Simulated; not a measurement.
A plane-wave DFT run (scalar-relativistic PAW potentials unless the input names others): input and command.

```yaml
crystal:
  lattice:
    - [-2.927974455, 2.927974455, 4.4925312504]
    - [2.927974455, -2.927974455, 4.4925312504]
    - [2.927974455, 2.927974455, -4.4925312504]
  atoms:
    - { symbol: Ge, position: [0.0, 0.0, 0.0] }
    - { symbol: Ge, position: [0.75, 0.25, 0.5] }
    - { symbol: S, position: [0.375, 0.34073733, 0.46573733] }
    - { symbol: S, position: [0.65926267, 0.125, 0.03426267] }
    - { symbol: S, position: [0.875, 0.90926267, 0.53426267] }
    - { symbol: S, position: [0.09073733, 0.625, 0.96573733] }
basis:
  ecutwfc: "50 eV"
kpoints:
  mp_grid: { grid: [6, 6, 6] }
hamiltonian:
  xc: r2scan
scf:
  occupations: { method: gaussian, width: 0.02 }
  max_iter: 75
output:
  forces: true
  eigenvalues: true
  stress: true
```

```bash
dft run input.yaml --threads 1 --pin off --max-ram 2560MiB --backend cpu --events-out ev --progress --plain --runs-dir out
```

Abridged log:
```
Basis set: ecut = 50 eV, 121 PW (Γ), exchange–correlation on 60×60×60 points (64 copies of the dense FFT grid, shifted against one another)
Bands: 32, of which v1, the nominal top of the filled ones, is band 26 counted from 1 (25 counted from 0)
Symmetry: 8 space group operations
k-points: 30 of 216 (time reversal used)
SCF iter   1: F=—  HF=-11457.798981 eV  |F-HF|=—  |Δ(HF+E_count)|=         —  Δρ=1.33e0  dr2=2.04e3  dr2_τ=2.34e0  ethr=1.77e-3  ⟨swp⟩=2.5  Hψ=4033  notcnv=0
SCF iter   2: F=—  HF=-10062.123733 eV  |F-HF|=—  |Δ(HF+E_count)|=    1.40e3  Δρ=6.76e-2  dr2=7.40e0  dr2_τ=7.34e0  ethr=1.77e-3  ⟨swp⟩=8.0  Hψ=5991  notcnv=0  defer=49
SCF iter   3: F=—  HF=-10062.090227 eV  |F-HF|=—  |Δ(HF+E_count)|=   3.35e-2  Δρ=8.77e-3  dr2=1.65e-1  dr2_τ=2.56e-3  ethr=1.77e-3  ⟨swp⟩=3.8  Hψ=2383  notcnv=0  defer=42
SCF iter   4: F=—  HF=-10062.021086 eV  |F-HF|=—  |Δ(HF+E_count)|=   6.91e-2  Δρ=1.89e-3  dr2=1.40e-2  dr2_τ=1.10e-4  ethr=3.18e-4  ⟨swp⟩=3.0  Hψ=1981  notcnv=0  defer=42
SCF iter   5: F=—  HF=-10062.015783 eV  |F-HF|=—  |Δ(HF+E_count)|=   5.30e-3  Δρ=4.72e-4  dr2=4.58e-4  dr2_τ=8.52e-6  ethr=2.69e-5  ⟨swp⟩=2.6  Hψ=1542  notcnv=0  defer=42
SCF iter   6: F=—  HF=-10062.015697 eV  |F-HF|=—  |Δ(HF+E_count)|=   8.51e-5  Δρ=6.04e-5  dr2=1.08e-5  dr2_τ=6.98e-7  ethr=8.81e-7  ⟨swp⟩=2.0  Hψ=1453  notcnv=0  defer=42
SCF iter   7: F=—  HF=-10062.015692 eV  |F-HF|=—  |Δ(HF+E_count)|=   5.15e-6  Δρ=7.69e-6  dr2=1.72e-7  dr2_τ=1.43e-9  ethr=2.08e-8  ⟨swp⟩=2.1  Hψ=1233  notcnv=0  defer=42
SCF iter   8: F=-10062.015692 eV  HF=-10062.015692 eV  |F-HF|=6.00e-11  |Δ(HF+E_count)|=   2.28e-8  Δρ=4.52e-7  dr2=3.62e-10  dr2_τ=8.57e-12  ethr=1.92e-10  ⟨swp⟩=10.1  Hψ=4258  notcnv=0
SCF 1 converged in 8 iterations: F = -10062.015692 eV  dr2 = 3.62e-10
SCF converged after 8 iterations
Free energy (F): -10062.015692 eV
Harris-Foulkes:  -10062.015692 eV  (|F-HF|=6.00e-11)
Internal energy: -10062.015563 eV  (E = F + TS)
E sigma→0 (E₀):  -10062.015627 eV
Entropy (-TS):   -0.000130 eV (-0.022 meV/atom)
Fermi energy:    7.005359 eV
--- Forces (eV/Å), atoms counted from 1 ---
  atom   1  Ge     0.00000000     0.00000000     0.00000000
  atom   2  Ge     0.00000000     0.00000000     0.00000000
  atom   3  S     -7.27895737     0.00000000     0.00000000
  atom   4  S      0.00000000     7.27895737     0.00000000
  atom   5  S      7.27895737     0.00000000     0.00000000
  atom   6  S      0.00000000    -7.27895737     0.00000000
--- Stress (GPa, compression-positive) ---
     -160.234410       0.000000       0.000000
        0.000000    -160.234410       0.000000
        0.000000       0.000000    -124.251402
  P = ⅓ Tr σ = -148.2401 GPa (-1482.401 kbar)
```

Question: What is wrong with this input?

Answer: The fault is a cutoff far too low (basis.ecutwfc: 500 → "50 eV", the first being the value of the sound run). Setting it back cures it. The log, from which this was withheld above, says: «Warning: basis.ecutwfc = 50 eV is below the records' recommended 500 eV, and the density's cutoff is lower with it unless basis.ecutrho_ratio is high enough to keep the records' density cutoff: compare with a run at a higher cutoff» The run converged all the same, with an energy at zero smearing 361.6 eV/atom above the reference's, pressure -148.24 GPa, largest force 7.279 eV/Å, no gap on the mesh, so convergence alone doesn't show that an input is right. A reference run on usual settings, whose relaxation ended at this geometry, converged, and the end of its own relaxation has pressure -1.15 GPa, largest force 0.000 eV/Å, gap on the mesh 3.12 eV (its cell was held, or driven to that pressure on purpose).

Time: 2.2 s on 1 thread of Intel(R) Xeon(R) Platinum 8488C (Sapphire Rapids), with other jobs on the host, peak memory 0.42 GiB.